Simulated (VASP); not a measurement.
# TiPbO3 (P4mm) in VASP: reference runs

Aim: a first look at TiPbO3 with PBE, on the cell as given and on a disturbed one.

Everything below comes from runs of VASP 6.6.1. Logs are shortened: lines on timing, memory, paths and dates and some standing lists are left out, and cuts for length are marked.

### 1 The structure

The structure is tetragonal, space group P4mm (No. 99). Conventional cell: a = 3.880 Å, b = 3.880 Å, c = 4.286 Å, α = 90.00°, β = 90.00°, γ = 90.00°. Pb (site symmetry 4mm) is surrounded by 8 O at 2.51 to 2.80 Å. Ti (site symmetry 4mm) has 5 O at 1.77 to 1.98 Å as nearest neighbours. O (site symmetry 4mm) is surrounded by 1 Ti at 1.77 Å. Around O (site symmetry 2mm) lie 2 Ti at 1.98 Å.

The cell is a database's computed one.

### 2 Single point, PBE

Contents of INCAR:

```
  PREC = Accurate
  ENCUT = 520
  EDIFF = 1E-7
  ISMEAR = -1
  SIGMA = 0.05
  LREAL = F
  LASPH = T
  NELM = 100
  ALGO = Normal
  ISIF = 2
  LWAVE = F
  LCHARG = F
  GGA = PE
  NBANDS = 30
```

Contents of KPOINTS:

```
regular mesh
0
Gamma
  7 7 6
```

Contents of POSCAR:

```
TiPbO3
1.0
    3.8795519000      0.0000000000      0.0000000000
    0.0000000000      3.8795519000      0.0000000000
    0.0000000000      0.0000000000      4.2858876200
Pb Ti O
1 1 3
Direct
    0.0000000000      0.0000000000      0.1235879500
    0.5000000000      0.5000000000      0.5825144400
    0.5000000000      0.5000000000      0.9957823200
    0.5000000000      0.0000000000      0.4941576500
    0.0000000000      0.5000000000      0.4941576500
```

Potentials or basis: VASP PAW PBE potentials, release 64 (Pb_d, Ti_sv, O).

Command:

```console
$ cat potpaw_PBE.64/Pb_d/POTCAR potpaw_PBE.64/Ti_sv/POTCAR potpaw_PBE.64/O/POTCAR > POTCAR
$ mpirun -np 1 vasp_std > vasp.out
```

OUTCAR:

```text
PREC = Accurate
   ENCUT = 520
   EDIFF = 1E-7
   ISMEAR = -1
   LREAL = F
   LASPH = T
   NELM = 100
   ISIF = 2
   GGA = PE

 ion  position               nearest neighbor table
   1  0.000  0.000  0.124-   4 2.51   5 2.51   5 2.51   4 2.51   3 2.80   3 2.80   3 2.80   3 2.80
                             2 3.38   2 3.38   2 3.38   2 3.38
   2  0.500  0.500  0.583-   3 1.77   4 1.98   5 1.98   4 1.98   5 1.98   1 3.38   1 3.38   1 3.38
                             1 3.38
   3  0.500  0.500  0.996-   2 1.77   1 2.80   1 2.80   1 2.80   1 2.80
   4  0.500  0.000  0.494-   2 1.98   2 1.98   1 2.51   1 2.51
   5  0.000  0.500  0.494-   2 1.98   2 1.98   1 2.51   1 2.51

  LATTYP: Found a simple tetragonal cell.
 ALAT       =     3.8795519000
 C/A-ratio  =     1.1047377972

  Lattice vectors:

 A1 = (   3.8795519000,   0.0000000000,   0.0000000000)
 A2 = (   0.0000000000,   3.8795519000,   0.0000000000)
 A3 = (   0.0000000000,   0.0000000000,   4.2858876200)

Analysis of symmetry for initial positions (statically):
=====================================================================
 Subroutine PRICEL returns:
 Original cell was already a primitive cell.

 Routine SETGRP: Setting up the symmetry group for a
 simple tetragonal supercell.

 Subroutine GETGRP returns: Found  8 space group operations
 (whereof  8 operations were pure point group operations)
 out of a pool of 16 trial point group operations.

The static configuration has the point symmetry C_4v.

Analysis of symmetry for dynamics (positions and initial velocities):
=====================================================================
 Subroutine PRICEL returns:
 Original cell was already a primitive cell.

 Routine SETGRP: Setting up the symmetry group for a
 simple tetragonal supercell.

 Subroutine GETGRP returns: Found  8 space group operations
 (whereof  8 operations were pure point group operations)
 out of a pool of 16 trial point group operations.

The dynamic configuration has the point symmetry C_4v.

 Subroutine INISYM returns: Found  8 space group operations
 (whereof  8 operations are pure point group operations),
 and found     1 'primitive' translations

----------------------------------------------------------------------------------------

                                     Primitive cell

  volume of cell :      64.5066

  direct lattice vectors                    reciprocal lattice vectors
     3.879551900  0.000000000  0.000000000     0.257761728  0.000000000  0.000000000
     0.000000000  3.879551900  0.000000000     0.000000000  0.257761728  0.000000000
     0.000000000  0.000000000  4.285887620     0.000000000  0.000000000  0.233323897

  length of vectors
     3.879551900  3.879551900  4.285887620     0.257761728  0.257761728  0.233323897

  position of ions in fractional coordinates (direct lattice)
     0.000000000  0.000000000  0.123587950
     0.500000000  0.500000000  0.582514440
     0.500000000  0.500000000  0.995782320
     0.500000000  0.000000000  0.494157650
     0.000000000  0.500000000  0.494157650

  ion indices of the primitive-cell ions
   primitive index   ion index
                 1           1
                 2           2
                 3           3
                 4           4
                 5           5

----------------------------------------------------------------------------------------

 KPOINTS: regular mesh

Automatic generation of k-mesh.
 Grid dimensions read from file:
 generate k-points for:    7    7    6

 Generating k-lattice:

  Cartesian coordinates                     Fractional coordinates (reciprocal lattice)
     0.036823104  0.000000000  0.000000000     0.142857143  0.000000000  0.000000000
     0.000000000  0.036823104  0.000000000     0.000000000  0.142857143  0.000000000
     0.000000000  0.000000000  0.038887316     0.000000000  0.000000000  0.166666667

  Length of vectors
     0.036823104  0.036823104  0.038887316

  Shift w.r.t. Gamma in fractional coordinates (k-lattice)
     0.000000000  0.000000000  0.000000000

 Subroutine IBZKPT returns following result:
 ===========================================

 Found     40 irreducible k-points:

 Following reciprocal coordinates:
            Coordinates               Weight
  0.000000  0.000000  0.000000      1.000000
  0.142857  0.000000  0.000000      4.000000
  0.285714  0.000000  0.000000      4.000000
  0.428571  0.000000  0.000000      4.000000
  0.142857  0.142857  0.000000      4.000000
  0.285714  0.142857  0.000000      8.000000
[... 32 lines left out ...]
  0.428571  0.285714  0.500000      8.000000
  0.428571  0.428571  0.500000      4.000000
   k-points           NKPTS =     40   k-points in BZ     NKDIM =     40   number of bands    NBANDS=     30
   number of dos      NEDOS =    301   number of ions     NIONS =      5
   total plane-waves  NPLWV =  28800
   dimension x,y,z NGX =    30 NGY =   30 NGZ =   32
   dimension x,y,z NGXF=    60 NGYF=   60 NGZF=   64
   ions per type =               1   1   3
   NGX,Y,Z   is equivalent  to a cutoff of  12.86, 12.86, 12.41 a.u.
   NGXF,Y,Z  is equivalent  to a cutoff of  25.71, 25.71, 24.83 a.u.
 SYSTEM =  unknown system
   PREC   = accura    normal or accurate (medium, high low for compatibility)
   ISTART =      0    job   : 0-new  1-cont  2-samecut
   ICHARG =      2    charge: 1-file 2-atom 10-const
   ISPIN  =      1    spin polarized calculation?
   LNONCOLLINEAR =      F non collinear calculations
   LSORBIT =      F    spin-orbit coupling
   LASPH  =      T    aspherical Exc in radial PAW
   ENCUT  =  520.0 eV  38.22 Ry    6.18 a.u.   7.21  7.21  7.97*2*pi/ulx,y,z
   NELM   =    100;   NELMIN=  2; NELMDL= -5     # of ELM steps
   EDIFF  = 0.1E-06   stopping-criterion for ELM
   LREAL  =      F    real-space projection
   EDIFFG = 0.1E-05   stopping-criterion for IOM
   NSW    =      0    number of steps for IOM
   IBRION =     -1    ionic relax: 0-MD 1-quasi-New 2-CG
   NFREE  =      0    steps in history (QN), initial steepest desc. (CG)
   ISIF   =      2    stress and relaxation
   ISYM   =      2    0-nonsym 1-usesym 2-fastsym
   POTIM  = 0.5000    time-step for ionic-motion
   TEBEG  =    0.0;   TEEND  =   0.0 temperature during run
   PSTRESS=    0.0 pullay stress
   NELECT =      44.0000    total number of electrons
   NUPDOWN=      -1.0000    fix difference up-down
   EMIN   =  10.00;   EMAX   =-10.00  energy-range for DOS
   EFERMI =   0.00;   METHOD = LEGACY
   ISMEAR =    -1;   SIGMA  =   0.05  broadening in eV -4-tet -1-fermi 0-gaus
   EFERMI_NEDOS =   21; number of points for ismear=-14 and -15
   IALGO  =     38    algorithm
   IMIX   =      4    mixing-type and parameters
     AMIX     =   0.40;   BMIX     =  1.00
     AMIX_MAG =   1.60;   BMIX_MAG =  1.00
  volume/ion in A,a.u.               =      12.90        87.06
  Fermi-wavevector in a.u.,A,eV,Ry     =   1.441090  2.723265 28.255766  2.076740
  Thomas-Fermi vector in A             =   2.559761
   LORBIT       =      0    0 simple, 1 ext, 2 COOP (PROOUT), +10 PAW based schemes
   GGA     = PE    functional components
   LHFCALC =     F    Hartree Fock is set to
   AEXX    =    0.0000 exact exchange contribution
   IVDW    =     0    specifies the selected vdW correction
   LEPSILON=     F    determine dielectric tensor
   LRPA    =     F    only Hartree local field effects (RPA)
 non-spin polarized calculation
  energy-cutoff  :      520.00
  volume of cell :       64.51
 maximum number of plane-waves:      1760
 NGX is ok and might be reduce to    30
   NGX = 15   NGY = 15   NGZ = 15

 number of electron      44.0000017 magnetization

 Free energy of the ion-electron system (eV)
  ---------------------------------------------------
  ext. energy  EPLUGINS =         0.00000000
  ---------------------------------------------------
  free energy    TOTEN  =       -37.85513591 eV

  energy without entropy =      -37.85513591  energy(sigma->0) =      -37.85513591

 E-fermi :   6.7051     XC(G=0): -11.2163

 val. band max:        5.7695568340   @ k =   0.4286   0.0000   0.0000
 cond. band min:       7.6724442836   @ k =   0.0000   0.0000   0.5000
 fundamental gap:      1.9028874496
 Fermi energy:         6.7051388049

 k-point     1 :       0.0000    0.0000    0.0000
  band No.  band energies     occupation
      1     -50.9103      2.00000
      2     -27.2713      2.00000
      3     -27.1358      2.00000
      4     -27.1358      2.00000
      5     -12.1870      2.00000
      6     -11.1875      2.00000
[... 22 lines left out ...]
     29      13.5834      0.00000
     30      13.5834      0.00000

 k-point     2 :       0.1429    0.0000    0.0000
  band No.  band energies     occupation
      1     -50.9100      2.00000
      2     -27.2707      2.00000
      3     -27.1490      2.00000
      4     -27.1354      2.00000
      5     -12.0937      2.00000
      6     -11.1753      2.00000
[... 22 lines left out ...]
     29      12.6355      0.00000
     30      13.3850      0.00000

 k-point     3 :       0.2857    0.0000    0.0000
  band No.  band energies     occupation
      1     -50.9093      2.00000
      2     -27.2693      2.00000
      3     -27.1783      2.00000
      4     -27.1343      2.00000
      5     -11.8717      2.00000
      6     -11.1467      2.00000
[... 22 lines left out ...]
     29      12.2638      0.00000
     30      12.9498      0.00000

 k-point     4 :       0.4286    0.0000    0.0000
  band No.  band energies     occupation
      1     -50.9087      2.00000
      2     -27.2681      2.00000
      3     -27.2018      2.00000
      4     -27.1334      2.00000
      5     -11.6787      2.00000
      6     -11.1082      2.00000
[... 1144 lines left out ...]
     29      12.3161      0.00000
     30      12.6284      0.00000

 k-point    39 :       0.4286    0.2857    0.5000
  band No.  band energies     occupation
      1     -50.9074      2.00000
      2     -27.2871      2.00000
      3     -27.1989      2.00000
      4     -27.1746      2.00000
      5     -11.3326      2.00000
      6     -11.1093      2.00000
[... 22 lines left out ...]
     29      12.4000      0.00000
     30      12.6137      0.00000

 k-point    40 :       0.4286    0.4286    0.5000
  band No.  band energies     occupation
      1     -50.9069      2.00000
      2     -27.2857      2.00000
      3     -27.1979      2.00000
      4     -27.1979      2.00000
      5     -11.1798      2.00000
      6     -11.1439      2.00000
[... 22 lines left out ...]
     29      12.5969      0.00000
     30      12.8353      0.00000

------------------------ aborting loop because EDIFF is reached ----------------------------------------

  FORCE on cell =-STRESS in cart. coord.  units (eV):
  Direction    XX          YY          ZZ          XY          YZ          ZX
  --------------------------------------------------------------------------------------
  -------------------------------------------------------------------------------------
  Total        1.5622770      1.5622770      1.4918366      0.0000000      0.0000000      0.0000000
  in kB       38.8029476     38.8029476     37.0533875      0.0000000      0.0000000      0.0000000
  external PRESSURE =      38.2197609 kB  Pullay stress =       0.0000000 kB

 VOLUME and BASIS-vectors are now :
 -----------------------------------------------------------------------------
  energy-cutoff  :      520.00
  volume of cell :       64.51
      direct lattice vectors                 reciprocal lattice vectors
     3.879551900  0.000000000  0.000000000     0.257761728  0.000000000  0.000000000
     0.000000000  3.879551900  0.000000000     0.000000000  0.257761728  0.000000000
     0.000000000  0.000000000  4.285887620     0.000000000  0.000000000  0.233323897

 POSITION                                       TOTAL-FORCE (eV/Angst)
 -----------------------------------------------------------------------------------
      0.00000      0.00000      0.52968         0.000000      0.000000     -0.108746
      1.93978      1.93978      2.49659         0.000000     -0.000000      0.059136
      1.93978      1.93978      4.26781         0.000000     -0.000000     -0.020485
      1.93978      0.00000      2.11790         0.000000      0.000000      0.035048
      0.00000      1.93978      2.11790         0.000000      0.000000      0.035048
 -----------------------------------------------------------------------------------
    total drift:                                0.000000      0.000000     -0.001265

  FREE ENERGIE OF THE ION-ELECTRON SYSTEM (eV)
  ---------------------------------------------------
  free  energy   TOTEN  =       -37.8551359112 eV

  energy  without entropy=      -37.8551359108  energy(sigma->0) =      -37.85513591
```

Run time: 55 s. Hardware: 1 thread of Intel Xeon 6975P-C (Granite Rapids), shared host; peak memory 0.21 GiB.

What came out:

| Item | Value |
| --- | --- |
| Free energy | -37.8551 eV |
| Pressure | 3.8 GPa |
| Largest force | 0.109 eV/Å |
| Band gap on the k mesh | 1.90 eV, indirect (least direct gap 2.39 eV) |

Forces in eV/Å, atoms in the order of the input:
```
Pb   0.000  0.000 -0.109
Ti   0.000  0.000  0.059
O    0.000  0.000 -0.020
O    0.000  0.000  0.035
O    0.000  0.000  0.035
```

Caveat: spin-orbit coupling is left out, which as a rule narrows the gap of such compounds by several tenths of an eV; an odd mesh through Γ misses points on the zone boundary, where band edges often lie. PBE gaps usually lie below the measured ones, often by a third to a half.

### 3 Single point, PBE (atoms moved at random, drawn with an rms of 0.05 Å)

Contents of INCAR:

```
SYSTEM = TiPbO3
ALGO = Normal
EDIFF = 1E-7
ENCUT = 520
GGA = PE
ISIF = 2
ISMEAR = -1
LASPH = .TRUE.
LCHARG = .TRUE.
LELF = .TRUE.
LREAL = .FALSE.
LVHAR = .TRUE.
LWAVE = .FALSE.
NBANDS = 30
NELM = 60
PREC = Accurate
SIGMA = 0.05
```

Contents of KPOINTS:

```
k-points
0
G
  7 7 6
  0 0 0
```

Contents of POSCAR:

```
TiPbO3
1.0
    3.8795519000      0.0000000000      0.0000000000
    0.0000000000      3.8795519000      0.0000000000
    0.0000000000      0.0000000000      4.2858876200
Pb Ti O
1 1 3
Direct
    0.0015350000     -0.0035120000      0.1178560000
    0.4993640000      0.5075370000      0.5663730000
    0.5182780000      0.4964060000      1.0070140000
    0.5055210000      0.0062320000      0.4921900000
   -0.0047560000      0.5055180000      0.4946050000
```

Potentials or basis: VASP PAW PBE potentials, release 64 (Pb_d, Ti_sv, O).

Command:

```console
$ cat potpaw_PBE.64/Pb_d/POTCAR potpaw_PBE.64/Ti_sv/POTCAR potpaw_PBE.64/O/POTCAR > POTCAR
$ mpirun -np 1 vasp_std > vasp.out
```

Run time: 3 min. Hardware: 1 thread of Intel Xeon 6975P-C (Granite Rapids), shared host; peak memory 0.37 GiB.

It converged, with:

```
Free energy            : -37.7348 eV
Pressure               : 1.1 GPa
Largest force          : 1.507 eV/Å
Band gap on the k mesh : 1.56 eV, indirect (least direct gap 2.22 eV)
```

Forces on the atoms (eV/Å):
```
Pb  -0.080  0.125 -0.417
Ti   0.104 -0.167  1.494
O   -0.342  0.187 -1.345
O   -0.180 -0.146  0.154
O    0.499  0.001  0.114
```

Stress tensor (GPa, compression positive):
```
 3.66  0.03 -0.31
 0.03  3.50 -0.17
-0.31 -0.17 -3.95
```

Levels at points of the mesh, in eV from the valence-band top:
```csv
k point,band 19,band 20,band 21,band 22,band 23,band 24,band 25,band 26
"(0.00, 0.00, 0.00)",-1.92,-1.60,-1.43,-1.40,1.56,2.44,2.47,3.84
"(0.00, 0.00, 0.50)",-2.02,-1.33,-1.32,-0.66,1.56,2.83,3.14,3.16
```

Caveat: spin-orbit coupling is left out, which as a rule narrows the gap of such compounds by several tenths of an eV; an odd mesh through Γ misses points on the zone boundary, where band edges often lie.
